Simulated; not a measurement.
As-75 NMR of the central transition in K2Cr2AsHO10

Cell: a Materials Project structure (computed, not necessarily an observed phase), taken as it stands.

Space group P3_2 (No. 145); a = 7.8441, c = 14.7455 Å, γ = 120.00°.

| site | Wyckoff | site symmetry | x | y | z |
| --- | --- | --- | --- | --- | --- |
| K1 | 3a | 1 | 0.3540 | 0.2334 | 0.6800 |
| K4 | 3a | 1 | 0.7299 | 0.0574 | 0.8522 |
| Cr7 | 3a | 1 | 0.9132 | 0.6640 | 0.7638 |
| Cr10 | 3a | 1 | 0.3282 | 0.2380 | 0.9404 |
| H | 3a | 1 | 0.2967 | 0.6323 | 0.6439 |
| As | 3a | 1 | 0.2293 | 0.5422 | 0.8355 |
| O19 | 3a | 1 | 0.7474 | 0.5235 | 0.6900 |
| O22 | 3a | 1 | 0.8236 | 0.7575 | 0.8351 |
| O25 | 3a | 1 | 0.1008 | 0.8355 | 0.7103 |
| O28 | 3a | 1 | 0.9937 | 0.5164 | 0.8314 |
| O31 | 3a | 1 | 0.3423 | 0.5804 | 0.7358 |
| O34 | 3a | 1 | 0.3799 | 0.7301 | 0.9097 |
| O37 | 3a | 1 | 0.1660 | 0.3116 | 0.8814 |
| O40 | 3a | 1 | 0.1892 | 0.0410 | 0.9992 |
| O43 | 3a | 1 | 0.4564 | 0.1987 | 0.8650 |
| O46 | 3a | 1 | 0.4729 | 0.4146 | 0.0085 |

One atom of each set is listed.

The numbers come from a DFT calculation (PBE, plane waves and PAW, scalar-relativistic, 420 eV cutoff, Γ-centred 4×4×2 k-points, Fermi–Dirac smearing 0.02 eV).

As-75 has I = 3/2 and Q = 311.0 mb (Pyykkö 2018); at 35.2 T its Larmor frequency is ν₀ = 257.5 MHz. Only the quadrupole interaction is simulated: positions count from each site's isotropic chemical shift, and shift anisotropy, dipolar and J coupling are left out.

**Question.** What does the As-75 spectrum (static powder) show for each site?

**Answer.** 

```tsv
site	first shell	C_Q (MHz)	η	P_Q (MHz)	δ_QIS (ppm)	breadth (kHz)
As	4 O at 1.67–1.76 Å	-69.3	0.09	69.4	-1817	2633
```

δ_QIS = −(ν_Q²/30ν₀²)[I(I+1) − 3/4](1 + η²/3) × 10⁶ ppm with ν_Q = 3|C_Q|/[2I(2I−1)]; it falls as 1/B₀² in ppm, and the breadth as 1/B₀ in kHz.

The largest force is 0.8 eV/Å, so the atoms aren't at the calculated equilibrium and relaxing them would move these values.

The run behind this (48 atoms in its input) took 4.5 min on one thread of Arm Neoverse V2, with a peak memory of 2 GiB. The command was `dft run input.yaml --threads 1 --pin off --max-ram 3072MiB --backend cpu --events-out ev --progress --plain --runs-dir out`. The host was shared, so the time is rough. The program was a development build.
